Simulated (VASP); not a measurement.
# Ba2TiO4 (P4/mmm) in VASP: reference runs, part 2 of 2

VASP 6.6.1. Earlier steps stand in the parts before.

## (4) Equation of state, PBE, 18.71 Å³/atom (volume scaled by 0.94)

Input file INCAR:

```
SYSTEM = Ba2TiO4
PREC = Accurate ; ENCUT = 520
EDIFF = 1E-7 ; ISMEAR = -1
SIGMA = 0.05 ; LREAL = .False.
LASPH = .True. ; NELM = 60
ALGO = Normal ; ISIF = 2
LWAVE = .False. ; LCHARG = .False.
GGA = PE ; NBANDS = 37
```

Input file KPOINTS:

```
regular mesh
0
Gamma
  7 7 3
  0 0 0
```

Input file POSCAR:

```
Ba2TiO4
1.0
    3.9007638030      0.0000000000      0.0000000000
    0.0000000000      3.9007638030      0.0000000000
    0.0000000000      0.0000000000      8.6087506409
Ba Ti O
2 1 4
Direct
    0.0000000000      0.0000000000      0.2744290000
    0.0000000000      0.0000000000      0.7255710000
    0.5000000000      0.5000000000      0.5000000000
    0.5000000000      0.0000000000      0.5000000000
    0.5000000000      0.5000000000      0.2733830000
    0.5000000000      0.5000000000      0.7266170000
    0.0000000000      0.5000000000      0.5000000000
```

Started as:

```
cat potpaw_PBE.64/Ba_sv/POTCAR potpaw_PBE.64/Ti_sv/POTCAR potpaw_PBE.64/O/POTCAR > POTCAR
mpirun -np 1 vasp_std > vasp.out
```

It took 2.5 min on 1 thread of Intel Xeon Platinum 8259CL at 2.50GHz (Skylake/Cascade Lake), shared host; peak memory 0.28 GiB.

The run converged. Its results:

```yaml
Free_energy: -51.2712 eV
Pressure: 6.7 GPa
Largest_force: 0.535 eV/Å
Band_gap_on_the_k_mesh: 2.00 eV, indirect (least direct gap 2.04 eV)
```

Caveat: spin-orbit coupling is left out, which moves the levels of the heavy elements; an odd mesh through Γ misses points on the zone boundary, where band edges often lie.

## (5) Equation of state, PBE, 19.11 Å³/atom (volume scaled by 0.96)

Input file INCAR:

```
SYSTEM = Ba2TiO4
ALGO = Normal ; EDIFF = 1E-7
ENCUT = 520 ; GGA = PE
ISIF = 2 ; ISMEAR = -1
LASPH = .TRUE. ; LCHARG = .FALSE.
LREAL = .FALSE. ; LWAVE = .FALSE.
NBANDS = 37 ; NELM = 80
PREC = Accurate ; SIGMA = 0.05
```

Input file KPOINTS:

```
k-points
0
G
  7 7 3
  0 0 0
```

POSCAR: that of step 4 with these lines changed.

```diff
@@ -2,5 +2,5 @@
 1.0
-    3.9007638030      0.0000000000      0.0000000000
-    0.0000000000      3.9007638030      0.0000000000
-    0.0000000000      0.0000000000      8.6087506409
+    3.9282348757      0.0000000000      0.0000000000
+    0.0000000000      3.9282348757      0.0000000000
+    0.0000000000      0.0000000000      8.6693776429
 Ba Ti O
```

Started as:

```
cat potpaw_PBE.64/Ba_sv/POTCAR potpaw_PBE.64/Ti_sv/POTCAR potpaw_PBE.64/O/POTCAR > POTCAR
mpirun -np 1 vasp_std > vasp.out
```

Run time: 2.5 min. Hardware: 1 thread of Intel Xeon Platinum 8259CL at 2.50GHz (Skylake/Cascade Lake), shared host; peak memory 0.27 GiB.

Results (log left out):

- Free energy: -51.3669 eV
- Pressure: 4.2 GPa
- Largest force: 0.318 eV/Å
- Band gap on the k mesh: 1.97 eV, indirect (least direct gap 2.02 eV)

Caveat: spin-orbit coupling is left out, which moves the levels of the heavy elements; an odd mesh through Γ misses points on the zone boundary, where band edges often lie.

## (6) Equation of state, PBE, 19.51 Å³/atom (volume scaled by 0.98)

Input file INCAR:

```
ALGO = Normal ; EDIFF = 1E-7
ENCUT = 520 ; GGA = PE
ISIF = 2 ; ISMEAR = -1
LASPH = T ; LCHARG = F
LREAL = F ; LWAVE = F
NBANDS = 37 ; NELM = 60
PREC = Accurate ; SIGMA = 0.05
```

Input file KPOINTS:

```
k-points
0
Gamma
  7 7 3
```

POSCAR: that of step 5 with these lines changed.

```diff
@@ -2,5 +2,5 @@
 1.0
-    3.9282348757      0.0000000000      0.0000000000
-    0.0000000000      3.9282348757      0.0000000000
-    0.0000000000      0.0000000000      8.6693776429
+    3.9553270068      0.0000000000      0.0000000000
+    0.0000000000      3.9553270068      0.0000000000
+    0.0000000000      0.0000000000      8.7291683436
 Ba Ti O
```

Potentials or basis: VASP PAW PBE potentials, release 64 (Ba_sv, Ti_sv, O).

Started as:

```
cat potpaw_PBE.64/Ba_sv/POTCAR potpaw_PBE.64/Ti_sv/POTCAR potpaw_PBE.64/O/POTCAR > POTCAR
mpirun -np 1 vasp_std > vasp.out
```

Run time: 3.1 min. Hardware: 1 thread of Intel Xeon Platinum 8259CL at 2.50GHz (Skylake/Cascade Lake), shared host; peak memory 0.29 GiB.

Results (log left out):

```yaml
Free_energy: -51.4214 eV
Pressure: 1.9 GPa
Largest_force: 0.118 eV/Å
Band_gap_on_the_k_mesh: 1.95 eV, indirect (least direct gap 1.99 eV)
```

Caveat: spin-orbit coupling is left out, which moves the levels of the heavy elements; an odd mesh through Γ misses points on the zone boundary, where band edges often lie.

## (7) Equation of state, PBE, 20.31 Å³/atom (volume scaled by 1.02)

Input file INCAR:

```
SYSTEM = Ba2TiO4
  ALGO = Normal
  EDIFF = 1E-7
  ENCUT = 520
  GGA = PE
  ISIF = 2
  ISMEAR = -1
  LASPH = .TRUE.
  LCHARG = .FALSE.
  LREAL = .FALSE.
  LWAVE = .FALSE.
  NBANDS = 37
  NELM = 60
  PREC = Accurate
  SIGMA = 0.05
```

Input file KPOINTS:

```
k-points
0
G
  7 7 3
  0 0 0
```

POSCAR: that of step 6 with these lines changed.

```diff
@@ -2,5 +2,5 @@
 1.0
-    3.9553270068      0.0000000000      0.0000000000
-    0.0000000000      3.9553270068      0.0000000000
-    0.0000000000      0.0000000000      8.7291683436
+    4.0084249805      0.0000000000      0.0000000000
+    0.0000000000      4.0084249805      0.0000000000
+    0.0000000000      0.0000000000      8.8463523716
 Ba Ti O
```

Started as:

```
cat potpaw_PBE.64/Ba_sv/POTCAR potpaw_PBE.64/Ti_sv/POTCAR potpaw_PBE.64/O/POTCAR > POTCAR
mpirun -np 1 vasp_std > vasp.out
```

Run time: 2.8 min. Hardware: 1 thread of Intel Xeon Platinum 8259CL at 2.50GHz (Skylake/Cascade Lake), shared host; peak memory 0.29 GiB.

It converged, with:

* Free energy: -51.4242 eV
* Pressure: -1.9 GPa
* Largest force: 0.239 eV/Å
* Band gap on the k mesh: 1.89 eV, indirect (least direct gap 1.94 eV)

Caveat: spin-orbit coupling is left out, which moves the levels of the heavy elements; an odd mesh through Γ misses points on the zone boundary, where band edges often lie.

## (8) Equation of state, PBE, 20.70 Å³/atom (volume scaled by 1.04)

Input file INCAR:

```
SYSTEM = Ba2TiO4
ALGO = Normal
EDIFF = 1E-7
ENCUT = 520
GGA = PE
ISIF = 2
ISMEAR = -1
LASPH = .True.
LCHARG = .False.
LREAL = .False.
LWAVE = .False.
NBANDS = 37
NELM = 80
PREC = Accurate
SIGMA = 0.05
```

Input file KPOINTS:

```
k-points
0
Gamma
  7 7 3
  0 0 0
```

POSCAR: that of step 7 with these lines changed.

```diff
@@ -2,5 +2,5 @@
 1.0
-    4.0084249805      0.0000000000      0.0000000000
-    0.0000000000      4.0084249805      0.0000000000
-    0.0000000000      0.0000000000      8.8463523716
+    4.0344544435      0.0000000000      0.0000000000
+    0.0000000000      4.0344544435      0.0000000000
+    0.0000000000      0.0000000000      8.9037978278
 Ba Ti O
```

Started as:

```
cat potpaw_PBE.64/Ba_sv/POTCAR potpaw_PBE.64/Ti_sv/POTCAR potpaw_PBE.64/O/POTCAR > POTCAR
mpirun -np 1 vasp_std > vasp.out
```

Run time: 2.4 min. Hardware: 1 thread of Intel Xeon Platinum 8259CL at 2.50GHz (Skylake/Cascade Lake), shared host; peak memory 0.29 GiB.

It converged, with:

```
Free energy            : -51.3795 eV
Pressure               : -3.5 GPa
Largest force          : 0.396 eV/Å
Band gap on the k mesh : 1.86 eV, indirect (least direct gap 1.91 eV)
```

Caveat: spin-orbit coupling is left out, which moves the levels of the heavy elements; an odd mesh through Γ misses points on the zone boundary, where band edges often lie.

## (9) Equation of state, PBE, 21.10 Å³/atom (volume scaled by 1.06)

Input file INCAR:

```
PREC = Accurate ; ENCUT = 520
EDIFF = 1E-7 ; ISMEAR = -1
SIGMA = 0.05 ; LREAL = F
LASPH = T ; NELM = 60
ALGO = Normal ; ISIF = 2
LWAVE = F ; LCHARG = F
GGA = PE ; NBANDS = 37
```

Input file KPOINTS:

```
Automatic mesh
0
Gamma
  7 7 3
```

POSCAR: that of step 8 with these lines changed.

```diff
@@ -2,5 +2,5 @@
 1.0
-    4.0344544435      0.0000000000      0.0000000000
-    0.0000000000      4.0344544435      0.0000000000
-    0.0000000000      0.0000000000      8.9037978278
+    4.0601522984      0.0000000000      0.0000000000
+    0.0000000000      4.0601522984      0.0000000000
+    0.0000000000      0.0000000000      8.9605114450
 Ba Ti O
```

Potentials or basis: VASP PAW PBE potentials, release 64 (Ba_sv, Ti_sv, O).

Started as:

```
cat potpaw_PBE.64/Ba_sv/POTCAR potpaw_PBE.64/Ti_sv/POTCAR potpaw_PBE.64/O/POTCAR > POTCAR
mpirun -np 1 vasp_std > vasp.out
```

Wall time 3.1 min (1 thread of Intel Xeon Platinum 8259CL at 2.50GHz (Skylake/Cascade Lake), shared host); peak memory 0.3 GiB.

The run converged. Its results:

```
Free energy            : -51.3082 eV
Pressure               : -4.9 GPa
Largest force          : 0.541 eV/Å
Band gap on the k mesh : 1.83 eV, indirect (least direct gap 1.89 eV)
```

Caveat: spin-orbit coupling is left out, which moves the levels of the heavy elements; an odd mesh through Γ misses points on the zone boundary, where band edges often lie.

## (10) Equation of state, PBE

This step only gathers the single runs of the series.

What came out:

| Property | Result |
| --- | --- |
| Equilibrium volume | 19.92 Å³/atom |
| Bulk modulus at fixed shape and positions | 94 GPa |
| Pressure derivative of the bulk modulus | 4.4 |

Energy against volume, from the lowest point:
| volume (Å³/atom) | energy (meV/atom) |
| --- | --- |
| 18.713 | 24.01 |
| 19.111 | 10.34 |
| 19.509 | 2.55 |
| 19.907 | 0.00 |
| 20.306 | 2.15 |
| 20.704 | 8.54 |
| 21.102 | 18.72 |

Caveat: the cell was scaled at fixed shape and fractional positions, which overstates the stiffness of a crystal with free parameters, most of all of layers and chains. Spin-orbit coupling is left out, which matters for the levels of Ba.

## (11) Summary

```csv
task,cell,gap on the mesh (eV),pressure (GPa),largest force (eV/Å)
single point,as given,1.92,-0.1,0.07
single point,"atoms moved at random, drawn with an rms of 0.05 Å",1.90,0.4,0.78
equation of state,as given,-,-,-
```

Alike in all rows: level PBE; potentials or basis VASP PAW PBE potentials, release 64 (Ba_sv, Ti_sv, O); no spin polarisation; k mesh 7 × 7 × 3; cutoff (eV) 520; smearing fermi-dirac 0.05 eV.

Caveats: spin-orbit coupling is left out, which moves the levels of the heavy elements (some runs); an odd mesh through Γ misses points on the zone boundary, where band edges often lie (some runs); the cell was scaled at fixed shape and fractional positions, which overstates the stiffness of a crystal with free parameters, most of all of layers and chains (some runs).

Total energies depend on the potentials used, so only differences within one code and one set of settings carry meaning.
